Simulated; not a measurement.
**Cu3N: equation of state with PBEsol**

Cu3N:

```
Cu N
1.0
     3.80700    0.00000    0.00000
     0.00000    3.80700    0.00000
     0.00000    0.00000    3.80700
Cu N
3 1
Cartesian
  0.0000 0.0000 1.9035
  0.0000 1.9035 0.0000
  1.9035 0.0000 0.0000
  0.0000 0.0000 0.0000
```

```
Program             : unnamed code
Task                : equation of state
Functional          : PBEsol
Potentials or basis : all-electron LAPW, scalar-relativistic
Basis error allowed : 0.002 eV/atom
k mesh              : 7 × 7 × 7
Occupations         : fermi-dirac, width 0.05 eV
Spin                : no spin polarisation
```

| Property | Result |
| --- | --- |
| Equilibrium volume | 13.33 Å³/atom |
| Bulk modulus | 135 GPa |
| Pressure derivative of the bulk modulus | 4.7 |

Energy against volume, from the lowest point:
```
volume (Å³/atom)  energy (meV/atom)
          12.966               4.20
          13.242               0.00
          13.518               0.80
          13.794               6.05
          14.070              15.24
          14.346              27.94
          14.622              43.75
```

All runs of the series together: 96 s on 2 threads of Arm Neoverse V1, on a shared host.

Caveat: the run has no spin polarisation.
